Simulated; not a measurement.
# LDA, PBE, PBEsol and r²SCAN on TiC

```
Ti C
1.0
     0.00000    2.16400    2.16400
     2.16400    0.00000    2.16400
     2.16400    2.16400    0.00000
Ti C
1 1
Direct
  0.00000 0.00000 0.00000
  0.50000 0.50000 0.50000
```

Atoms are numbered in the order listed.

The cell is COD entry 9012564, as deposited and not checked against the literature; nothing was relaxed.

One fixed cell is solved with several functionals by full-potential LAPW, scalar-relativistically. A positive pressure means that the functional wants a larger cell.

Settings: a Γ-centred 16×16×16 k mesh, Fermi–Dirac smearing of 0.03 eV, basis error target 1 meV/atom, no spin polarisation.

```json
{"setting": "PBE", "P (GPa)": "0.84", "lowest level at Γ above −25 eV, from the valence-band top or, without a gap, the Fermi level (eV)": "-12.40"}
{"setting": "LDA", "P (GPa)": "-11.98", "lowest level at Γ above −25 eV, from the valence-band top or, without a gap, the Fermi level (eV)": "-12.22"}
{"setting": "PBEsol", "P (GPa)": "-6.20", "lowest level at Γ above −25 eV, from the valence-band top or, without a gap, the Fermi level (eV)": "-12.37"}
{"setting": "r²SCAN", "P (GPa)": "-0.06", "lowest level at Γ above −25 eV, from the valence-band top or, without a gap, the Fermi level (eV)": "-13.25"}
```

Timing: 4 timed runs behind this (inputs of 2 atoms) took 6 to 14 s of wall time each, on one thread of AMD EPYC 9R45 (Zen 5), where recorded. Launch command: `dft run input.yaml --threads 1 --pin off --max-ram 2048MiB --backend cpu --events-out ev --progress --plain --runs-dir out`. Some hosts were shared, so the times are rough. The program was a development build.
